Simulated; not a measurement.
# MnPt3 (Pm-3m): convergence with xc grid

Aim: find how far xc grid must go before the results for MnPt3 settle, at PBEsol. This setting moves, with any that are tied to it; all else stays.

Program: an electronic-structure code. These are calculated values, not measurements. Logs are shortened: lines on timing, memory, paths and dates and some standing lists are left out, and cuts for length are marked.

## 1. The crystal as given

It takes space group Pm-3m (No. 221, cubic). The conventional cell has a = 3.900 Å, b = 3.900 Å, c = 3.900 Å, α = 90.00°, β = 90.00°, γ = 90.00°. Pt (site symmetry 4/mmm) is surrounded by 8 Pt at 2.76 Å and 4 Mn at 2.76 Å. Mn (site symmetry m-3m) has 12 Pt at 2.76 Å as nearest neighbours.

## 2. With xc grid 1

The input, input.yaml:

```yaml
crystal:
  lattice:
    - [3.9, 0.0, 0.0]
    - [0.0, 3.9, 0.0]
    - [0.0, 0.0, 3.9]
  atoms:
    - { symbol: Pt, position: [0.5, 0.5, 0.0] }
    - { symbol: Pt, position: [0.5, 0.0, 0.5] }
    - { symbol: Pt, position: [0.0, 0.5, 0.5] }
    - { symbol: Mn, position: [0.0, 0.0, 0.0], spin: 3.999, spin_axis: [2.828, 2.828, 0.0] }
hamiltonian:
  xc: pbesol
  pseudopotentials: { kind: paw_fr }
magnetization:
  noncollinear: true
  spin_orbit: true
kpoints:
  mp_grid: { grid: [6, 6, 6] }
scf:
  occupations: { method: cold, width: 0.1 }
output:
  forces: true
  stress: true
  eigenvalues: true
basis:
  xc_grid: 1
```

Potentials or basis: built-in PAW.

Started as:

```bash
$ dft run input.yaml --threads 2 --pin off --max-ram 5632MiB --backend cpu --events-out ev --progress --plain --runs-dir out
```

It took 17 s on 2 threads of AMD EPYC 9R45 (Zen 5), shared host; peak memory 0.9 GiB.

What came out:

* Free energy: -41123.3830 eV
* Pressure: -5.3 GPa
* Band gap on the k mesh: none (metal or under the smearing width)
* Net moment: 3.99 μB per cell
* Absolute moment: 4.21 μB per cell

## 3. With xc grid 2

Changes to input.yaml since step 2:

```diff
@@ -25,2 +25,2 @@
 basis:
-  xc_grid: 1
+  xc_grid: 2
```

Potentials or basis: built-in PAW.

Started as:

```bash
$ dft run input.yaml --threads 2 --pin off --max-ram 5632MiB --backend cpu --events-out ev --progress --plain --runs-dir out
```

Run time: 18 s. Hardware: 2 threads of AMD EPYC 9R45 (Zen 5), shared host; peak memory 0.91 GiB.

What came out:

```
Free energy            : -41123.3830 eV
Pressure               : -5.3 GPa
Band gap on the k mesh : none (metal or under the smearing width)
Net moment             : 3.99 μB per cell
Absolute moment        : 4.21 μB per cell
```

## 4. With xc grid 3

Changes to input.yaml since step 3:

```diff
@@ -25,2 +25,2 @@
 basis:
-  xc_grid: 2
+  xc_grid: 3
```

Started as:

```bash
$ dft run input.yaml --threads 2 --pin off --max-ram 5632MiB --backend cpu --events-out ev --progress --plain --runs-dir out
```

It took 19 s on 2 threads of AMD EPYC 9R45 (Zen 5), shared host; peak memory 0.92 GiB.

Results (log left out):

```yaml
Free_energy: -41123.3830 eV
Pressure: -5.3 GPa
Band_gap_on_the_k_mesh: none (metal or under the smearing width)
Net_moment: 3.99 μB per cell
Absolute_moment: 4.21 μB per cell
```

## 5. With xc grid 4

Changes to input.yaml since step 4:

```diff
@@ -25,2 +25,2 @@
 basis:
-  xc_grid: 3
+  xc_grid: 4
```

Started as:

```bash
$ dft run input.yaml --threads 2 --pin off --max-ram 5632MiB --backend cpu --events-out ev --progress --plain --runs-dir out
```

Run time: 21 s. Hardware: 2 threads of AMD EPYC 9R45 (Zen 5), shared host; peak memory 0.94 GiB.

Results (log left out):

```yaml
Free_energy: -41123.3830 eV
Pressure: -5.3 GPa
Band_gap_on_the_k_mesh: none (metal or under the smearing width)
Net_moment: 3.99 μB per cell
Absolute_moment: 4.21 μB per cell
```

## 6. With xc grid 5

Changes to input.yaml since step 5:

```diff
@@ -25,2 +25,2 @@
 basis:
-  xc_grid: 4
+  xc_grid: 5
```

Potentials or basis: built-in PAW.

Started as:

```bash
$ dft run input.yaml --threads 2 --pin off --max-ram 5632MiB --backend cpu --events-out ev --progress --plain --runs-dir out
```

What it wrote:

```text
Warning: output.stress: scf.convergence.dr2_threshold = 1e-7 eV (the SCF's general default) is looser than the 4e-10 eV advised for a printed stress (1e-10 eV for each atom of the cell: 4). What an SCF threshold leaves in a stress goes as its square root, and in the free energy as the threshold itself, and one threshold admits the most on a small cell: of the crystals measured, under no hybrid functional and no lock of the moments, on runs that ended without the residual-converged pass, on stresses that held no estimate of that error, the worst erred by over 100 MPa in a component at 1e-7 eV an atom and by under 5 at 1e-10. Set scf.convergence.dr2_threshold to 4e-10 eV or tighter. The threshold is an SCF's pass mark: one that does not reach it within its budget of iterations ends unconverged, or closes short of it on a stop that the run arms, and scf.convergence.dr2_threshold's page says what that costs each kind of run
Warning: RAYON_NUM_THREADS=2 ignored (pool sized by the plan → 2); use --threads N
Engine: dft, x86_64-unknown-linux-gnu
[... 88 lines left out ...]
  k-point 1: bands = ["-77.0422", "-77.0105", "-77.0074", "-76.9765", "-76.9445", "-76.9420", "-59.3911", "-55.4065", "-42.3954", "-42.3878", "-42.3713", "-42.3672", "-42.2913", "-42.2689", "-28.7751", "-28.3748", "-27.8613", "-27.5444", "-27.5249", "-27.4174", "-27.4113", "-27.3973", "-27.3798", "-27.2699", "-27.2458", "-27.1742", "-27.1486", "-27.1246", "-27.1076", "-24.6689", "-24.2727", "-23.9319", "11.8305", "11.9599", "14.4728", "14.5921", "14.9425", "15.1037", "15.1582", "15.1834", "15.2643", "15.3072", "15.4215", "15.4713", "15.5206", "15.5669", "17.6378", "17.9226", "17.9757", "18.2087", "18.6903", "18.8073", "19.6557", "19.8950", "19.9904", "20.0273", "20.1950", "20.3547", "20.4490", "20.4765", "20.6684", "20.7570", "20.8660", "21.1270", "21.2829", "21.3710", "21.4743", "21.6060", "21.6902", "22.0293", "22.1183", "23.0487", "23.0651", "23.3949", "23.4034", "23.8859", "24.4798", "24.4870", "25.2054", "25.2107", "29.4894", "29.7521", "29.7746", "30.4918"]
  k-point 2: bands = ["-77.0365", "-77.0162", "-77.0074", "-76.9709", "-76.9500", "-76.9420", "-59.3911", "-55.4065", "-42.3954", "-42.3727", "-42.3698", "-42.3511", "-42.3084", "-42.2853", "-28.7733", "-28.3717", "-27.8514", "-27.5032", "-27.4968", "-27.4056", "-27.3823", "-27.3677", "-27.3449", "-27.2786", "-27.2623", "-27.2417", "-27.1986", "-27.1504", "-27.1452", "-24.6716", "-24.2743", "-23.9353", "12.8077", "12.9246", "14.8864", "15.0861", "15.1822", "15.3401", "15.5096", "15.6171", "15.8073", "15.8548", "15.9182", "16.0768", "16.0889", "16.2361", "17.2976", "17.8228", "17.9971", "18.0422", "18.3588", "18.4207", "18.5931", "18.6412", "19.0433", "19.0890", "19.2765", "19.5140", "19.6982", "19.7571", "19.9321", "20.0485", "20.1934", "20.2073", "20.2932", "20.3042", "20.8336", "20.9421", "21.1998", "21.9413", "22.0397", "22.4973", "22.5054", "22.9727", "23.1616", "23.8773", "26.6207", "26.6221", "27.3545", "27.3601", "29.0774", "29.1285", "29.1629", "30.0556"]
  k-point 51: bands = ["-77.0209", "-77.0195", "-77.0195", "-76.9545", "-76.9541", "-76.9541", "-59.3909", "-55.4063", "-42.3608", "-42.3604", "-42.3582", "-42.3398", "-42.3360", "-42.3353", "-28.7875", "-28.3867", "-27.8669", "-27.5445", "-27.5084", "-27.4864", "-27.4629", "-27.3278", "-27.3255", "-27.3072", "-27.3004", "-27.1524", "-27.1322", "-27.1171", "-27.0974", "-24.6659", "-24.2727", "-23.9325", "14.3631", "14.3874", "14.4156", "14.4775", "14.5507", "14.5646", "14.5775", "14.7458", "16.9967", "17.0029", "17.0073", "17.0125", "17.7933", "17.8807", "17.9273", "17.9425", "17.9750", "18.2785", "18.3557", "18.5286", "18.5654", "18.5867", "19.3873", "19.3877", "20.3470", "20.4091", "20.4838", "20.5814", "20.7017", "20.7095", "20.7514", "20.8650", "20.9541", "20.9550", "21.0449", "21.2076", "21.2255", "21.2400", "21.3283", "21.6972", "21.7351", "21.7851", "21.8191", "23.0692", "23.2470", "23.4147", "23.6223", "23.6251", "26.5210", "26.6435", "26.7940", "27.2213"]
```

It took 24 s on 2 threads of AMD EPYC 9R45 (Zen 5), shared host; peak memory 0.98 GiB.

Results:

| Item | Value |
| --- | --- |
| Free energy | -41123.3830 eV |
| Pressure | -5.3 GPa |
| Band gap on the k mesh | none (metal or under the smearing width) |
| Net moment | 3.99 μB per cell |
| Absolute moment | 4.21 μB per cell |

## 7. Result

```
xc grid  energy less the tightest run, at zero smearing (meV/atom)  SCF cycles  CPU time (s)  peak memory (GiB)
      1                                                       0.00          15            34                0.9
      2                                                       0.00          15            35               0.91
      3                                                       0.00          15            36               0.92
      4                                                       0.00          15            42               0.94
      5                                                       0.00          15            47               0.98
```

Against the tightest run, the energy stays within 1 meV/atom from 1 on. The tightest run that finished is the yardstick and may itself not be fully converged.

Caveats: the PAW data sets come from PBE, with cores solved anew for the run's functional, which leaves a small shift of forces and pressure; the thresholds are loose for stress.
